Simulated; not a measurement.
**O: one input, then a changed one**

Structure from Materials Project entry mp-607540 (possibly hypothetical), not relaxed further.

First run: DFT, LDA, PAW with the program's default frozen-core files, scalar-relativistic.

Command: `dft run input.yaml --threads 1 --pin off --max-ram 2048MiB --backend cpu --events-out ev --progress --plain --runs-dir out` The run took 26 s on 1 thread of Arm Neoverse N1, on a shared host.

```yaml
crystal:
  lattice:
    - [0.0, 1.889885, 3.898837]
    - [1.501773, 0.0, 3.898837]
    - [1.501773, 1.889885, 0.0]
  atoms:
    - { symbol: O, position: [0.421098, 0.421098, 0.578902] }
    - { symbol: O, position: [0.578902, 0.578902, 0.421098] }
kpoints:
  mp_grid: { grid: [14, 14, 14] }
  band_path:
    path:
      - [0.0, 0.0, 0.0]
      - [0.5, 0.0, 0.5]
      - [1.0, 0.5, 0.5]
      - [0.5, 0.5, 0.0]
      - [0.0, 0.0, 0.0]
      - [0.0, 0.4449539306, 0.4449539306]
      - [1.0, 0.5550460694, 0.5550460694]
      - [1.0, 0.5, 0.5]
      - [0.5, 0.0, 0.5]
    npoints: 14
scf:
  occupations: { method: fermi_dirac, width: 0.08 }
hamiltonian:
  xc: lda
  pseudopotentials: { kind: paw }
output:
  forces: true
  stress: true
  eigenvalues: true
  efg: { contact_densities: true }
  populations: true
  bader: true
  dos: { projected: true, de: 0.2, e_range: [-14, 8] }
  write_density: true
  write_potential: true
  elf: true
  volumetric_format: npy
```

Result: converged; pressure -11.86 GPa; largest force 2.279 eV/Å; no gap on the k mesh; 6 SCF iterations.

Solid oxygen carries moments on its molecules; these runs leave spin out.

The input is then changed:

```diff
@@ -8,5 +8,5 @@
     - { symbol: O, position: [0.578902, 0.578902, 0.421098] }
 kpoints:
-  mp_grid: { grid: [14, 14, 14] }
+  mp_grid: { grid: [5, 5, 5] }
   band_path:
     path:
@@ -32,9 +32,3 @@
   efg: { contact_densities: true }
   populations: true
-  bader: true
-  dos: { projected: true, de: 0.2, e_range: [-14, 8] }
-  write_density: true
-  write_potential: true
-  elf: true
-  volumetric_format: npy
```

(1) What does the second run give?

## Answers

(1) It converged; energy at zero smearing +30.2 meV/atom from the first run; pressure -11.09 GPa; largest force 2.279 eV/Å; no gap on the k mesh; 6 SCF iterations.
